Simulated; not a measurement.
# Structures of MgZn$_{2}$: which is lowest?

Plane-wave DFT with scalar-relativistic PAW potentials, cutoff 420 eV, Γ-centred meshes chosen by cell and gap, Gaussian smearing with energies taken to zero width. Every cell was relaxed (cell and atoms) in a run of its own, within the symmetry of its start. Functional: PBEsol.

Relaxed structures (starts from databases or built by putting these elements on another compound's sites):
A. Fd-3m, 6 atoms in the computed cell, a = 7.254 Å; sites (symmetry × multiplicity) Mg -43m × 8, Zn .-3m × 16; start: built
B. Cmcm, 6 atoms in the computed cell, a = 4.899 Å, b = 7.606 Å, c = 5.347 Å; sites (symmetry × multiplicity) Mg m2m × 4, Zn 2/m.. × 4 + m2m × 4; start: database

Problem. Rank them by energy. Could pressure change the order?

Solution.
```tsv
structure	group	E − E(lowest) (meV/atom)	V (Å³/atom)	gap on mesh (eV)
A	Fd-3m	0.0	15.90	0.00
B	Cmcm	162	16.60	0.00
```

A is lowest, 162 meV/atom under B. The lowest is also the densest of these, so pressure wouldn't bring one of the others in at first order. Other structures may lie lower than all of these, and vibrations aren't counted.

Cost: of two timed runs behind this (PBEsol cell relaxation; inputs of 6 atoms), the shorter needed 18 s of wall time and the longer 1.8 min, on 1 to 2 threads of Arm Neoverse V1 or Arm Neoverse V2. The hosts were shared, so the times are rough. The program was a development build.
